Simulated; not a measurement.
Runs of the program on TiSi. Symmetry: Amm2, No. 38, orthorhombic system. Conventional cell: a = 3.799 Å, b = 3.613 Å, c = 4.279 Å, α = 90.00°, β = 90.00°, γ = 90.00°. Ti (site symmetry mm2) is surrounded by 8 Si at 2.62 to 2.90 Å and 4 Ti at 2.80 Å. Around Si (site symmetry mm2) lie 8 Ti at 2.62 to 2.90 Å and 4 Si at 2.80 Å. The cell comes from a database or a generator and needn't be the stable form of this composition.

```csv
task,level,cell,smearing,gap on the mesh (eV),pressure (GPa),relaxed volume (Å³/atom),largest force (eV/Å)
single point,PBE,as given,gaussian 0.021 eV,none,-0.1,-,0.05
single point,PBE,as given,gaussian 0.027 eV,none,-0.1,-,0.05
relaxation of cell and atoms,PBE+D4,relaxed,fermi-dirac 0.05 eV,none,0.0,(a),-
relaxation of cell and atoms,PBEsol+D3(BJ),relaxed,fermi-dirac 0.05 eV,none,0.0,13.50,-
single point,PBE,as given,gaussian 0.028 eV,none,-0.1,-,0.05
single point,PBE,as given,gaussian 0.026 eV,none,-0.1,-,0.05
relaxation of cell and atoms,PBEsol+D4,relaxed,fermi-dirac 0.05 eV,none,0.0,13.89,-
single point,PBE,as given,gaussian 0.025 eV,none,-0.1,-,0.05
```

Alike in all rows: potentials or basis built-in PAW; no spin polarisation; k mesh 7 × 10 × 10; cutoff (eV) 420.

Task: Fill in the values left out.

Result: (a) 14.20.

Caveats: the plane-wave basis is chosen anew once the cell has moved, so the energies of steps on either side of that aren't comparable (some runs); pairwise dispersion overbinds metals, which lowers pressure and volume (some runs); the PAW data sets come from PBE, with cores solved anew for the run's functional, which leaves a small shift of forces and pressure (some runs).

A gap of «none» marks a metal or a gap under the smearing width.

Wall times with 2 atoms in the input: PBE single point (5 runs), 2.2 to 3.1 s each; PBE+D4 cell relaxation, 20 s; PBEsol+D4 cell relaxation, 20 s; PBEsol+D3(BJ) cell relaxation, 20 s. They ran on 2 threads of Arm Neoverse V2. Launch command: `dft run input.yaml --threads 2 --pin off --max-ram 5632MiB --backend cpu --events-out ev --progress --plain --runs-dir out`. This isn't a like-for-like benchmark. The hosts were shared with other jobs. The program was a development build.
